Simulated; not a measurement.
TaRu: the effect of functional

The system is TaRu.

```
Ta Ru
1.0
     3.03251    0.00000    0.00000
     0.00000    3.03251    0.00000
     0.00000    0.00000    3.36625
Ta Ru
1 1
Direct
  0.50000 0.50000 0.50000
  0.00000 0.00000 0.00000
```

The cell isn't the ideal one: volume scaled by 0.98.

Alike in all runs:

| Quantity | Value |
| --- | --- |
| Program | unnamed code |
| Task | single point |
| Potentials or basis | all-electron LAPW, scalar-relativistic |
| Cutoff | 279 eV (chosen from the basis error) |
| Basis error allowed | 0.001 eV/atom |
| k mesh | 9 × 9 × 8 |
| Occupations | fermi-dirac, width 0.05 eV |
| Spin | no spin polarisation |

One run gave: pressure 4.5 GPa. Which functional did it use?
A. r2SCAN
B. LDA
C. PBEsol

A.

```tsv
functional	pressure (GPa)
LDA	-5.3
PBEsol	0.3
r2SCAN	4.5
```

Wall times with 2 atoms in the input: LDA single point, 36 s; r2SCAN single point, 39 s; PBEsol single point, 43 s. They ran on one thread of AMD EPYC 7R43 (Zen 3). This isn't a like-for-like benchmark. The hosts were shared with other jobs. The program was a development build.
